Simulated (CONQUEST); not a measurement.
## CuSiO3 under changes of volume

One of the cells (12.602 Å³/atom); the others are scaled copies at fixed shape and fractional positions:

```
Cu Si O
1.0
     2.86025    0.00000    0.00000
     0.00000    4.91824    0.00000
     0.00000    0.00000    8.95814
Cu Si O
2 2 6
Direct
  0.00000 0.50000 0.00000
  0.00000 0.50000 0.50000
  0.50000 0.12214 0.25000
  0.50000 0.87786 0.75000
  0.00000 0.05477 0.75000
  0.00000 0.94523 0.25000
  0.50000 0.30434 0.09725
  0.50000 0.69566 0.90275
  0.50000 0.30434 0.40275
  0.50000 0.69566 0.59725
```

The cell is a database's computed one.

| Quantity | Value |
| --- | --- |
| Program | CONQUEST 1.3 |
| Functional | LDA |
| Potentials or basis | PseudoDojo NC LDA, DZP, grid of 32 × 60 × 96 points |
| k mesh | 9 × 6 × 3 |
| Occupations | fermi-dirac, width 0.05 eV |
| Spin | no spin polarisation |

| volume (Å³/atom) | energy over the lowest point (meV/atom) | pressure (GPa) | largest force (eV/Å) |
| --- | --- | --- | --- |
| 11.846 | 3.83 | 4.2 | 1.249 |
| 12.098 | 0.00 | 0.5 | 1.090 |
| 12.350 | 2.09 | -3.2 | 0.908 |
| 12.602 | ? | ? | ? |
| 12.854 | 20.67 | -8.6 | 0.625 |
| 13.106 | 36.04 | -11.0 | 0.735 |
| 13.358 | 55.04 | -13.1 | 0.944 |

**Question.** What does the run at 12.602 Å³/atom give?

**Answer.** Energy over the lowest point 9.30 meV/atom; pressure -6.0 GPa; largest force 0.749 eV/Å.

Worked out: A Birch-Murnaghan fit of order 3 (a polynomial in V^(-2/3)) to the other rows has its minimum at 12.13 Å³/atom with B0 = V·E''(V) = 173 GPa and B' = 5.1 at fixed shape and positions, which overstates the stiffness. It gives 9.11 meV/atom at 12.602 Å³/atom, against the run's 9.30, and -dE/dV = -6.0 GPa, against -6.0.

Energies are extrapolated to zero smearing.

Caveats: the basis of atomic orbitals isn't converged, which shifts pressures, moduli and gaps; the run has no spin polarisation; forces of over 1 eV/Å show positions far from the minimum, so gaps and moduli don't describe the material at rest (some runs).

Cost: 7 timed runs behind this (LDA equation of state) took 7.7 to 9.6 min of wall time each (median 8.8 min), on one thread of AMD EPYC (Zen 3). Launch command: `OMP_NUM_THREADS=1 Conquest`. The hosts were shared with other jobs.
